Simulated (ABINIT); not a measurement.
Crystal: PIr2.

```
Ir P
1.0
     0.00000    2.76750    2.76750
     2.76750    0.00000    2.76750
     2.76750    2.76750    0.00000
Ir P
2 1
Direct
  0.75000 0.75000 0.75000
  0.25000 0.25000 0.25000
  0.00000 0.00000 0.00000
```

Base run:

- Program: ABINIT 10.8.3 (patched build)
- Functional: LDA
- Potentials or basis: PseudoDojo NC SR LDA v0.4 stringent
- Cutoff: 762 eV
- k mesh: 8 × 8 × 8
- Occupations: fermi-dirac, width 0.05 eV
- Spin: no spin polarisation

Its results: band gap on the k mesh none (metal or under the smearing width); pressure -6.1 GPa.

Problem. The run is repeated on the same cell with these changes: functional from LDA to LDA-PZ; potentials or basis from PseudoDojo NC SR LDA v0.4 stringent to JTH PAW LDA v2.0; cutoff from 762 eV to 544 eV; valence electrons from 39 to 35. What comes out?

Solution. Band gap on the k mesh none (metal or under the smearing width); pressure -4.9 GPa.

Not every run made on this cell is shown here.

Wall times with 3 atoms in the input: LDA-PZ band structure, 1.7 min; LDA band structure, 2.6 min. They ran on one thread of Arm Neoverse V1. Launch command: `abinit run.abi > log 2>&1`. The times give a sense of scale, and aren't a controlled comparison. The hosts were shared, so the times are rough.
